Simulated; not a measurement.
Crystal: EuFe2As2.

```xyz
5
Lattice="-1.9531 1.9531 6.0624 1.9531 -1.9531 6.0624 1.9531 1.9531 -6.0624" Properties=species:S:1:pos:R:3 pbc="T T T"
Eu    0.0000    0.0000    0.0000
As    0.0000    0.0000    7.7295
As    0.0000    0.0000    4.3952
Fe    0.0000    1.9531    3.0312
Fe    1.9531    0.0000    3.0312
```

```yaml
Program: an electronic-structure code
Task: relaxation of cell and atoms
Functional: BLYP
Potentials_or_basis: built-in PAW
Cutoff: "420 eV (not typed: the program's choice for these potentials)"
k_mesh: 10 × 10 × 10
Occupations: fermi-dirac, width 0.05 eV
Spin: collinear spin, ferromagnetic start
Starting_moments: "[7.0, 0.0, 0.0, 3.0, 3.0] μB"
```

At the start: volume 18.50 Å³/atom.

How do energy, volume and symmetry change on relaxing?

It ends after 9 steps and the volume is 18.60 Å³/atom (+0.5 %); space group I4/mmm (No. 139, to 0.05 Å); moment 6.80 μB per cell.

Step by step:
| step | energy change (eV) | largest force (eV/Å) | volume (Å³) |
| --- | --- | --- | --- |
| 1 | 0.0000 | 0.5862 | 92.50 |
| 2 | -0.0322 | 0.2009 | 95.35 |
| 3 | -0.0520 | 0.1461 | 94.24 |
| 4 | -0.0776 | 0.0308 | 93.33 |
| 5 | -0.0874 | 0.1117 | 92.68 |
| 6 | -0.0882 | 0.0676 | 92.86 |
| 7 | -0.0886 | 0.0046 | 92.82 |
| 8 | -0.0885 | 0.0016 | 92.98 |
| 9 | -0.0892 | 0.0015 | 92.98 |

Final structure:
```
CELL_PARAMETERS angstrom
-2.00037 2.00037 5.80905
2.00037 -2.00037 5.80905
2.00037 2.00037 -5.80905
ATOMIC_POSITIONS crystal
Eu 0.00000 0.00000 0.00000
As 0.64537 0.64537 0.00000
As 0.35463 0.35463 0.00000
Fe 0.75000 0.25000 0.50000
Fe 0.25000 0.75000 0.50000
```

Caveat: the plane-wave basis is chosen anew once the cell has moved, so the energies of steps on either side of that aren't comparable; without U or exact exchange the f levels are misplaced, which can close gaps and shift moments and volumes; only a ferromagnetic start was run, and an antiferromagnetic order may lie lower in energy; the PAW data sets come from PBE, with cores solved anew for the run's functional, which leaves a small shift of forces and pressure.

The BLYP cell relaxation behind this (5 atoms in its input) needed 3.1 min of wall time on 2 threads of AMD EPYC 9R45 (Zen 5), with a peak memory of 1.4 GiB. The command was `dft run input.yaml --threads 2 --pin off --max-ram 5632MiB --backend cpu --events-out ev --progress --plain --runs-dir out`. The host was shared with other jobs. The program was a development build.
